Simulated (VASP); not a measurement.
BaNi2P2:

```
CELL_PARAMETERS angstrom
-1.95475 1.95475 6.04113
1.95475 -1.95475 6.04113
1.95475 1.95475 -6.04113
ATOMIC_POSITIONS crystal
Ba 0.00000 0.00000 0.00000
Ni 0.25000 0.75000 0.50000
Ni 0.75000 0.25000 0.50000
P 0.33923 0.33923 0.00000
P 0.66077 0.66077 0.00000
```

The cell is a database's computed one.

| Property | Result |
| --- | --- |
| Program | VASP 6.6.1 |
| Task | relaxation of cell and atoms |
| Functional | BLYP |
| Dispersion | D3 |
| Potentials or basis | VASP PAW PBE potentials, release 64 (Ba_sv, Ni, P) |
| Cutoff | 600 eV |
| k mesh | 7 × 7 × 7 |
| Occupations | fermi-dirac, width 0.05 eV |
| Spin | collinear spin, ferromagnetic start |
| Starting moments | [0.0, 1.0, 1.0, 0.0, 0.0] μB |

At the start: pressure 3.0 GPa; volume 18.47 Å³/atom.

Problem. How do energy, volume and symmetry change on relaxing?

Solution. Over 7 steps the energy falls by 8.3 meV/atom and the volume is 18.88 Å³/atom (+2.2 %); space group I4/mmm (No. 139, to 0.05 Å); moment 0.00 μB per cell.

The path:
```tsv
step	energy change (eV)	largest force (eV/Å)	pressure (GPa)	volume (Å³)
1	0.0000	0.5910	2.99	92.33
2	-0.0242	0.1081	-1.98	97.02
3	-0.0367	0.1364	-0.28	95.24
4	-0.0367	0.1448	-0.22	95.18
5	-0.0394	0.0963	-0.13	94.92
6	-0.0412	0.0365	0.14	94.22
7	-0.0415	0.0023	0.07	94.40
```

Final structure:
```
CELL_PARAMETERS angstrom
-1.96280 1.96280 6.12562
1.96280 -1.96280 6.12562
1.96280 1.96280 -6.12562
ATOMIC_POSITIONS crystal
Ba 0.00000 0.00000 0.00000
Ni 0.25000 0.75000 0.50000
Ni 0.75000 0.25000 0.50000
P 0.34236 0.34236 0.00000
P 0.65764 0.65764 0.00000
```

Caveat: the PAW data sets were made with another functional, which shifts forces and pressure a little; pairwise dispersion overbinds metals, which lowers pressure and volume.

The BLYP+D3 cell relaxation behind this (5 atoms in its input) needed 44 min (wall time) on one MPI rank of AMD EPYC 9R14 (Zen 4). Command: `mpirun -np 1 vasp_std > vasp.out`. The host was shared with other jobs.
